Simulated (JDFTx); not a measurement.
Crystal: ScS.

```
CELL_PARAMETERS angstrom
0.00000 2.58300 2.58300
2.58300 0.00000 2.58300
2.58300 2.58300 0.00000
ATOMIC_POSITIONS crystal
Sc 0.50000 0.50000 0.50000
S 0.00000 0.00000 0.00000
```

Program: JDFTx 1.7.0 (patched build). Alike in all runs: task single point; no spin polarisation; cell as given; k mesh 9 × 9 × 9; cutoff (eV) 1061.

**Question.** Order these runs on this cell by their pressure, lowest first.
A. level BLYP; potentials or basis PseudoDojo-SR-PBE-0.5-standard with smoothed tails; smearing fermi-dirac 0.05 eV
B. level PBE; potentials or basis PseudoDojo-SR-PBE-0.5-standard with smoothed tails; smearing gaussian 0.011 eV
C. level revPBE; potentials or basis PseudoDojo-SR-PBE-0.5-standard with smoothed tails; smearing fermi-dirac 0.05 eV
D. level LDA; potentials or basis PseudoDojo-SR-LDA-0.4.1-standard with smoothed tails; smearing fermi-dirac 0.05 eV
E. level PBEsol; potentials or basis PseudoDojo-SR-PBEsol-0.4.1-standard with smoothed tails; smearing gaussian 0.05 eV

**Answer.** D (-4.4 GPa), E (-1.3 GPa), B (3.0 GPa), C (5.0 GPa), A (8.6 GPa).

Caveats: the potentials were made for another functional, which shifts forces and pressure (some runs).

Wall-clock times with 2 atoms in the input: PBEsol single point, 82 s; PBE single point, 82 s; BLYP single point, 82 s; LDA single point, 83 s; revPBE single point, 84 s. They ran on one thread of Arm Neoverse V1. Launch command: `jdftx -c 1 -i ScS.in -o ScS.out`. Each time covers all that its run computed. The hosts were shared with other jobs, which can slow a run.
